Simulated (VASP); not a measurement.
Input of a VASP 6.6.1 run:

INCAR

```
PREC = Accurate
ENCUT = 520
EDIFF = 1E-6
ISMEAR = 0
SIGMA = 0.1
LREAL = False
LASPH = True
NELM = 100
ALGO = Fast
ISIF = 2
LWAVE = False
LCHARG = False
GGA = PS
NBANDS = 16
```

KPOINTS

```
Automatic mesh
0
Gamma
  12 12 6
```

POSCAR

```
AlAs
1.0
    3.7258191330      0.0000000000      0.0000000000
   -1.8629095665      3.2266540191      0.0000000000
    0.0000000000      0.0000000000      5.7220461994
Al As
2 2
Direct
    0.0000000000      0.0000000000      0.4749812401
    0.0000000000      0.0000000000     -0.0250187599
    0.6666666700      0.3333333300      0.7750187599
    0.3333333300      0.6666666700      0.2750187599
```

Potentials or basis: VASP PAW PBE potentials, release 64 (Al, As).

The run is started by

```sh
$ cat potpaw_PBE.64/Al/POTCAR potpaw_PBE.64/As/POTCAR > POTCAR
$ mpirun -np 1 vasp_std > vasp.out
```

Question: Estimate the band gap on the k mesh.

Answer: None (metal or under the smearing width).

Question: Estimate the pressure.

Answer: 8.4 GPa.

Stress tensor (GPa, compression positive):
```
 7.62  0.00  0.00
 0.00  7.62  0.00
 0.00  0.00 10.09
```

Caveat: the PAW data sets were made with another functional, which shifts forces and pressure a little.

The PBEsol single point behind this (4 atoms in its input) took 42 s of wall time on one MPI rank of Intel Xeon 6975P-C (Granite Rapids). The host was shared with other jobs, which can slow a run.
